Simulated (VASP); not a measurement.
LaTiO3:

```
La Ti O
1.0
     3.92000    0.00000    0.00000
     0.00000    3.92000    0.00000
     0.00000    0.00000    3.92000
La Ti O
1 1 3
Direct
  0.00000 0.00000 0.00000
  0.50000 0.50000 0.50000
  0.50000 0.00000 0.50000
  0.00000 0.50000 0.50000
  0.50000 0.50000 0.00000
```

Measurements of this composition are mostly on another form, of space group No. 62.

* Program: VASP 6.6.1
* Task: single point
* Functional: PBEsol
* Potentials or basis: VASP PAW PBE potentials, release 64 (La, Ti_sv, O)
* Cutoff: 520 eV
* k mesh: 7 × 7 × 7
* Occupations: fermi-dirac, width 0.05 eV
* Spin: no spin polarisation

On this cell: pressure -2.0 GPa; largest force zero by symmetry; band gap on the k mesh none (metal or under the smearing width).

The same run follows on a disturbed copy (atoms moved at random, drawn with an rms of 0.05 Å):

```xyz
5
Lattice="3.9200 0.0000 0.0000 0.0000 3.9200 0.0000 0.0000 0.0000 3.9200" Properties=species:S:1:pos:R:3 pbc="T T T"
La    0.0350   -0.0038    0.0141
Ti    1.9139    1.9138    1.9268
O     1.9107   -0.0441    1.9597
O    -0.0037    2.0013    1.9523
O     1.9221    1.9720    0.0267
```

Task: What does the disturbed cell give?

Result: The energy (extrapolated to zero smearing) moves by +16.7 meV/atom; pressure -1.3 GPa; largest force 1.372 eV/Å; band gap on the k mesh none (metal or under the smearing width).

Forces in eV/Å, atoms in the order of the input:
```
La  -0.086 -0.204 -0.078
Ti   0.740  0.525  1.029
O    0.072  0.474 -0.009
O   -0.752 -0.454  0.019
O    0.026 -0.341 -0.961
```

Stress tensor (GPa, compression positive):
```
-1.18  0.04  0.02
 0.04 -1.76 -0.03
 0.02 -0.03 -0.92
```

Caveats: the PAW data sets were made with another functional, which shifts forces and pressure a little; an odd number of electrons without spin polarisation forces a metal; a magnetic or distorted state may lie lower; semilocal functionals often make such compounds metallic where correlation or magnetic order opens a gap, which also shifts bond lengths.

Time and hardware: of two timed runs behind this (PBEsol single point; inputs of 5 atoms), the shorter took 44 s of wall time and the longer 4.3 min, on 2 MPI ranks of AMD EPYC 7R43 (Zen 3). Launch command: `mpirun -np 2 vasp_std > vasp.out`. The hosts were shared with other jobs.
